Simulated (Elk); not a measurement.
Files that Elk wrote for NbH$_{2}$, in atomic units. Computed with DFT, PBE, all-electron APW+lo, Dirac cores, scalar-relativistic bands (Elk 11.2.3 with local patches).

```xyz
3
Lattice="0.0000 2.2846 2.2846 2.2846 0.0000 2.2846 2.2846 2.2846 0.0000" Properties=species:S:1:pos:R:3 pbc="T T T"
Nb    0.0000    0.0000    0.0000
H     1.1423    1.1423    1.1423
H     3.4268    3.4268    3.4268
```

Structure from Materials Project entry mp-24154 (possibly hypothetical), not relaxed further.

Sampling and basis: a Γ-centred 12×12×12 k mesh, Fermi–Dirac smearing of 0.0272 eV, R·Kmax = 8 on the mean sphere radius, lmax = 10, no spin polarisation; no run of a second program bears this one out, and levels, gaps and moments can depend on Elk's basis and start.

Spin polarisation is left out, and whether a magnetic state lies lower isn't shown here.

LINENGY.OUT

```
Species : 1 (Nb), atom : 1
 APW functions :
  l = 0, energy derivative = 0 :   0.1500000000    
  l = 1, energy derivative = 0 :   0.1500000000    
  l = 2, energy derivative = 0 :   0.1500000000    
  l = 3, energy derivative = 0 :   0.1500000000    
  l = 4, energy derivative = 0 :   0.1500000000    
  l = 5, energy derivative = 0 :   0.1500000000    
  l = 6, energy derivative = 0 :   0.1500000000    
  l = 7, energy derivative = 0 :   0.1500000000    
  l = 8, energy derivative = 0 :   0.1500000000    
  l = 9, energy derivative = 0 :   0.1500000000    
  l = 10, energy derivative = 0 :   0.1500000000    
 local-orbital functions :
  l.o. = 1, l = 0, energy derivative = 0 :   0.1500000000    
  l.o. = 1, l = 0, energy derivative = 1 :   0.1500000000    
  l.o. = 2, l = 1, energy derivative = 0 :   0.1500000000    
  l.o. = 2, l = 1, energy derivative = 1 :   0.1500000000    
  l.o. = 3, l = 2, energy derivative = 0 :   0.1500000000    
  l.o. = 3, l = 2, energy derivative = 1 :   0.1500000000    
  l.o. = 4, l = 0, energy derivative = 0 :   0.1500000000    
  l.o. = 4, l = 0, energy derivative = 0 :   -1.575745267    
  l.o. = 5, l = 1, energy derivative = 0 :   0.1500000000    
  l.o. = 5, l = 1, energy derivative = 0 :  -0.6737886508    
  l.o. = 6, l = 2, energy derivative = 0 :   0.1500000000    
  l.o. = 6, l = 2, energy derivative = 0 :   0.7038279253    
Species : 2 (H), atom : 1
 APW functions :
  l = 0, energy derivative = 0 :   0.1500000000    
  l = 1, energy derivative = 0 :   0.1500000000    
  l = 2, energy derivative = 0 :   0.1500000000    
  l = 3, energy derivative = 0 :   0.1500000000    
  l = 4, energy derivative = 0 :   0.1500000000    
  l = 5, energy derivative = 0 :   0.1500000000    
  l = 6, energy derivative = 0 :   0.1500000000    
  l = 7, energy derivative = 0 :   0.1500000000    
  l = 8, energy derivative = 0 :   0.1500000000    
  l = 9, energy derivative = 0 :   0.1500000000    
  l = 10, energy derivative = 0 :   0.1500000000    
 local-orbital functions :
  l.o. = 1, l = 0, energy derivative = 0 :   0.1500000000    
  l.o. = 1, l = 0, energy derivative = 1 :   0.1500000000    
  l.o. = 2, l = 1, energy derivative = 0 :   0.1500000000    
  l.o. = 2, l = 1, energy derivative = 1 :   0.1500000000    
  l.o. = 3, l = 0, energy derivative = 0 :   0.1500000000    
  l.o. = 3, l = 0, energy derivative = 1 :   0.1500000000    
  l.o. = 3, l = 0, energy derivative = 2 :   0.1500000000    
  l.o. = 4, l = 1, energy derivative = 0 :   0.1500000000    
  l.o. = 4, l = 1, energy derivative = 1 :   0.1500000000    
  l.o. = 4, l = 1, energy derivative = 2 :   0.1500000000    
Species : 2 (H), atom : 2
 APW functions :
  l = 0, energy derivative = 0 :   0.1500000000    
  l = 1, energy derivative = 0 :   0.1500000000    
  l = 2, energy derivative = 0 :   0.1500000000    
  l = 3, energy derivative = 0 :   0.1500000000    
  l = 4, energy derivative = 0 :   0.1500000000    
  l = 5, energy derivative = 0 :   0.1500000000    
  l = 6, energy derivative = 0 :   0.1500000000    
  l = 7, energy derivative = 0 :   0.1500000000    
  l = 8, energy derivative = 0 :   0.1500000000    
  l = 9, energy derivative = 0 :   0.1500000000    
  l = 10, energy derivative = 0 :   0.1500000000    
 local-orbital functions :
  l.o. = 1, l = 0, energy derivative = 0 :   0.1500000000    
  l.o. = 1, l = 0, energy derivative = 1 :   0.1500000000    
  l.o. = 2, l = 1, energy derivative = 0 :   0.1500000000    
  l.o. = 2, l = 1, energy derivative = 1 :   0.1500000000    
  l.o. = 3, l = 0, energy derivative = 0 :   0.1500000000    
  l.o. = 3, l = 0, energy derivative = 1 :   0.1500000000    
  l.o. = 3, l = 0, energy derivative = 2 :   0.1500000000    
  l.o. = 4, l = 1, energy derivative = 0 :   0.1500000000    
  l.o. = 4, l = 1, energy derivative = 1 :   0.1500000000    
  l.o. = 4, l = 1, energy derivative = 2 :   0.1500000000
```

EVALCORE.OUT

```
Species :    1 (Nb), atom :    1
 n =  1, l =  0, k =  1 :   -690.3265929    
 n =  2, l =  0, k =  1 :   -96.06410191    
 n =  2, l =  1, k =  1 :   -88.11085550    
 n =  2, l =  1, k =  2 :   -84.59103721    
 n =  3, l =  0, k =  1 :   -15.56268455    
 n =  3, l =  1, k =  1 :   -12.56867212    
 n =  3, l =  1, k =  2 :   -11.99849359    
 n =  3, l =  2, k =  2 :   -6.713789248    
 n =  3, l =  2, k =  3 :   -6.607630841    
Species :    2 (H), atom :    1
Species :    2 (H), atom :    2
```

(1) The reference level, the Fermi level, lies at 0.45352 Ha. How far below it, in eV, is the 3d5/2 level of the first atom?

## Answers

(1) 192.14 eV.

Timing: the Elk run behind this (3 atoms in its input) took 88 s on one thread (processor not recorded).
